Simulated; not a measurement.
BiPd: strain energy, fitted

BiPd, P6_3/mmc, a = 4.255 Å, c = 5.643 Å. The structure is a COD entry; whether it is the stable form wasn't checked. The program: PBEsol, PAW, 420 eV, Γ-centred 12×12×10 mesh on 4 atoms, Gaussian smearing 0.10 eV; no spin polarisation. Series: biaxial strain in the a-b plane, c and atoms relaxed; x is the strain in per cent. y is the free energy over the unstrained cell, V0 = 22.113 Å³/atom.

| x (%) | y (meV/atom) |
| --- | --- |
| -4.5 | ? |
| -3.0 | 14.80 |
| -1.5 | 3.37 |
| 0.0 | 0.00 |
| 1.5 | 3.58 |
| 3.0 | 14.36 |
| 4.5 | 33.12 |

**Question.** Fit y = c2 x² + c3 x³ to the other rows, turn c2 into a modulus, and predict the missing energy.

**Answer.** Least squares on the rows shown. y = 1.6299 x² − 6.6066×10⁻⁵ x³. In eV per unit strain² c2 is 16.30; M is the biaxial modulus (E = M V0 ε²): 16.30 × 160.2 / (22.113) = 118 GPa. At x = -4.5 the fit asked for gives 33.01 meV/atom. The run gave 34.35 meV/atom, so the fit is 1.34 meV/atom too low, 3.9 % of the span of the series, against an rms of 0.21 meV/atom on the fitted rows. The row lies outside the fitted range. With a term in x⁴ added, a fit to the same known rows predicts 34.63 meV/atom, so most of the miss is curvature that the known rows already hold.

Spin–orbit coupling is left out, which can shift energies with elements as heavy as these.

Wall time of the runs with 4 atoms in the input, where recorded: PBEsol single point, 20 s; PBEsol cell relaxation (6 runs), 1.7 to 2.1 min each. They ran on one thread of Arm Neoverse V1. The times give a sense of scale, and aren't a controlled comparison. The hosts were shared, so the times are rough. The program was a development build.
